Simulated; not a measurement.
**Convergence test, ZnO**

These are results of an electronic-structure code, DFT PBE, scalar-relativistic, plane waves, PAW, not measurements.

```yaml
crystal:
  lattice:
    - [5.55395, -0.05038, 0.02358]
    - [-0.05038, 5.54673, 0.02651]
    - [0.01393, 0.01566, 3.22332]
  atoms:
    - { symbol: Zn, position: [0.17334, 0.18996, 0.50416] }
    - { symbol: Zn, position: [0.80870, 0.81488, 0.51521] }
    - { symbol: Zn, position: [0.70296, 0.32029, 0.99482] }
    - { symbol: Zn, position: [0.32094, 0.66900, 0.02564] }
    - { symbol: O, position: [0.81339, 0.17586, 0.47961] }
    - { symbol: O, position: [0.20916, 0.81783, 0.49757] }
    - { symbol: O, position: [0.67541, 0.69019, 0.97270] }
    - { symbol: O, position: [0.31159, 0.29713, 0.99342] }
```

* plane-wave cutoff: 420 eV
* occupation rule: Gaussian smearing, 0.02 eV
* spin treatment: unpolarised

The atoms are held and the k-point mesh is swept. Energies are extrapolated to zero smearing and count from the reference run, 4×4×8. The cell was strained and its atoms displaced at random, so that forces don't vanish. The meshes are Γ-centred. Pressure is positive in compression.

Times are rough; the reference took 16 s on 2 threads of Intel(R) Xeon(R) Processor @ 2.70GHz, with other jobs on the host, peak memory 0.51 GiB.

Question: Tried: 1×1×1, 1×1×2, 2×2×4, 4×4×6, 4×4×8. From which k-point mesh on does the energy per atom stay within 100, 10 and 1 meV of the reference?

Answer: 1×1×2 for 100 meV, 2×2×4 for 10 meV, 4×4×6 for 1 meV. The reference itself isn't shown to be converged. At 2×2×4, where the energy is within 10 meV, force components still miss by up to 0.010 eV/Å, where the largest force is 2.636 eV/Å.

| mesh | ΔE (meV/atom) | P (GPa) | largest change of a force component (eV/Å) | gap on mesh (eV) | irreducible points | wall time (s) |
| --- | --- | --- | --- | --- | --- | --- |
| 1×1×1 | 981 | 15.57 | 1.620 | 0.340 | 1 | 1.6 |
| 1×1×2 | 35.5 | 4.71 | 0.313 | 0.672 | 2 | 1.5 |
| 2×2×4 | 5.28 | 7.04 | 0.010 | 0.699 | 12 | 4.5 |
| 4×4×6 | 0.17 | 7.07 | 0.001 | 0.707 | 52 | 12 |
| 4×4×8 | 0.00 | 7.07 | 0.000 | 0.707 | 68 | 16 |

This form isn't the usual stable structure of the compound.

9 further runs of this set didn't finish or converge.